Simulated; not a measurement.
# YbP: equation of state with LDA

Crystal: YbP.

```
Yb P
1.0
     0.00000    2.77575    2.77575
     2.77575    0.00000    2.77575
     2.77575    2.77575    0.00000
Yb P
1 1
Direct
  0.50000 0.50000 0.50000
  0.00000 0.00000 0.00000
```

```yaml
Program: an electronic-structure code
Task: equation of state
Functional: LDA
Potentials_or_basis: built-in PAW
Cutoff: 420 eV
Density_cutoff: 1680 eV
k_mesh: 8 × 8 × 8
Occupations: fermi-dirac, width 0.05 eV
Spin: collinear spin, ferromagnetic start
Starting_moments: "[1.0, 0.0] μB"
```

```json
{
  "Equilibrium volume": "20.25 Å³/atom",
  "Bulk modulus": "79 GPa",
  "Pressure derivative of the bulk modulus": "4.0"
}
```

Energy against volume, from the lowest point:
```tsv
volume (Å³/atom)	energy (meV/atom)
20.103	0.00
20.531	0.63
20.959	5.45
21.387	14.03
21.814	26.00
22.242	41.04
22.670	58.83
```

All runs of the series together: 20 s on 2 threads of AMD EPYC 7R43 64-Core Processor (Zen 3), on a shared host.

Caveat: without U or exact exchange the f levels are misplaced, which can close gaps and shift moments and volumes. The state reached can hang on the start; a lower one may exist.
